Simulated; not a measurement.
The system is TiNi.

```
CELL_PARAMETERS angstrom
2.98807 0.00000 0.00000
0.00000 2.98807 0.00000
0.00000 0.00000 2.98807
ATOMIC_POSITIONS crystal
Ni 0.00000 0.00000 0.00000
Ti 0.50000 0.50000 0.50000
```

The cell comes from a database or a generator and needn't be the stable form of this composition.

Base run:

* Program: an electronic-structure code
* Functional: PBEsol
* Potentials or basis: all-electron LAPW, scalar-relativistic
* Cutoff: 279 eV
* Density cutoff: 1117 eV
* Basis error allowed: 0.001 eV/atom
* k mesh: 9 × 9 × 9
* Occupations: fermi-dirac, width 0.05 eV
* Spin: collinear spin, ferromagnetic start
* Starting moments: [1.0, 1.0] μB

Its results: pressure -3.1 GPa; net moment 0.00 μB per cell.

The run is repeated on the same cell with these changes: hubbard terms from none to Ni d U = 2 eV, Ti d U = 2 eV. What comes out?

Pressure 0.4 GPa; net moment 0.79 μB per cell; site moments Ni +0.13; Ti +0.55 μB.

Caveats: the magnetic state may not be the lowest (some runs); U is the effective U less J, on atomic orbitals that reach past the spheres (some runs); the U is typed as a test and isn't derived for this compound (some runs).

Not every run made on this cell is shown here.

Run times: of two timed runs behind this (inputs of 2 atoms), the shorter took 20 s of wall time and the longer 24 s, on 2 threads of Arm Neoverse V1 or Intel Xeon Platinum 8175M (Skylake/Cascade Lake). Among them: PBEsol band structure, 20 s. The hosts were shared, so the times are rough. The program was a development build.
